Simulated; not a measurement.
**CrPbO3: magnetic states**

One table from this session's results is given with a row withheld; the runs are named, their logs left out.

Computed with an electronic-structure code (DFT PBE, scalar-relativistic, plane waves, PAW, unless a step's input says otherwise).

## The system as given

Symmetry: Pm-3m, No. 221, cubic system. The conventional cell has a = 3.917 Å, b = 3.917 Å, c = 3.917 Å, α = 90.00°, β = 90.00°, γ = 90.00°. Around Cr (site symmetry m-3m) lie 6 O at 1.96 Å. Around Pb (site symmetry m-3m) lie 12 O at 2.77 Å. O (site symmetry 4/mmm) is surrounded by 2 Cr at 1.96 Å and 4 Pb at 2.77 Å.

Coordinates:

```xyz
5
Lattice="3.9171 0.0000 0.0000 0.0000 3.9171 0.0000 0.0000 0.0000 3.9171" Properties=species:S:1:pos:R:3 pbc="T T T"
Cr    0.0000    0.0000    0.0000
Pb    1.9585    1.9585    1.9585
O     0.0000    0.0000    1.9585
O     0.0000    1.9585    0.0000
O     1.9585    0.0000    0.0000
```

Source of the structure: the Materials Project (structure only). It is taken as it stands there.

The first run:

input.yaml

```yaml
crystal:
  lattice:
    - [3.917057, 0.0, 0.0]
    - [0.0, 3.917057, 0.0]
    - [0.0, 0.0, 3.917057]
  atoms:
    - { symbol: Cr, position: [0.0, 0.0, 0.0], spin: 3.0 }
    - { symbol: Pb, position: [0.5, 0.5, 0.5] }
    - { symbol: O, position: [0.0, 0.0, 0.5] }
    - { symbol: O, position: [0.0, 0.5, 0.0] }
    - { symbol: O, position: [0.5, 0.0, 0.0] }
basis:
  ecutwfc: 420
kpoints:
  mp_grid: { grid: [6, 6, 6] }
hamiltonian:
  xc: pbe
scf:
  occupations: { method: gaussian, width: 0.1 }
output:
  forces: true
  stress: true
  eigenvalues: true
  populations: true
magnetization:
  spin_polarized: true
```

On the command line:

```bash
$ dft run input.yaml --threads 1 --pin off --max-ram 2560MiB --backend cpu --events-out ev --progress --plain --runs-dir out
```

Among the steps run: Probe: one point at the start; The base run; Magnetic start: no spin polarisation; Magnetic start: ferromagnetic; Start: large parallel starting moments; Magnetic start: antiferromagnetic, doubled cell, propagation vector (0, 0, 1/2); Start: antiferromagnetic, doubled cell, propagation vector (0, 1/2, 1/2); Start: antiferromagnetic, doubled cell, propagation vector (1/2, 1/2, 1/2); Magnetic start: small parallel starting moments.

One of the session's tables, all rows but one given; the rest of the session is left out.

It belongs to the step «The magnetic starts in order of energy». 

| start | energy above the lowest (meV/atom) | pressure (GPa) |
| --- | --- | --- |
| antiferromagnetic, doubled cell, propagation vector (0, 1/2, 1/2) | 0.00 | -5.7 |
| antiferromagnetic, doubled cell, propagation vector (0, 0, 1/2) | 2.77 | -5.4 |
| antiferromagnetic, doubled cell, propagation vector (1/2, 1/2, 1/2) | ? | ? |
| ferromagnetic | 6.91 | -4.8 |
| large parallel starting moments | 6.91 | -4.8 |
| small parallel starting moments | 6.91 | -4.8 |
| no spin | 82.7 | -8.2 |

**Question.** Estimate the row for antiferromagnetic, doubled cell, propagation vector (1/2, 1/2, 1/2).

The run gave: energy above the lowest (meV/atom): 4.41; pressure (GPa): -5.6. In the column «energy above the lowest (meV/atom)» it lies between antiferromagnetic, doubled cell, propagation vector (0, 0, 1/2) (2.77) and ferromagnetic (6.91).

Run times: 9 of the runs behind this (PBE single point; inputs of 5 to 10 atoms) took 6.1 to 47 s of wall time each (median 17 s), on one thread of Arm Neoverse V2. The hosts were shared with other jobs. The program was a development build.
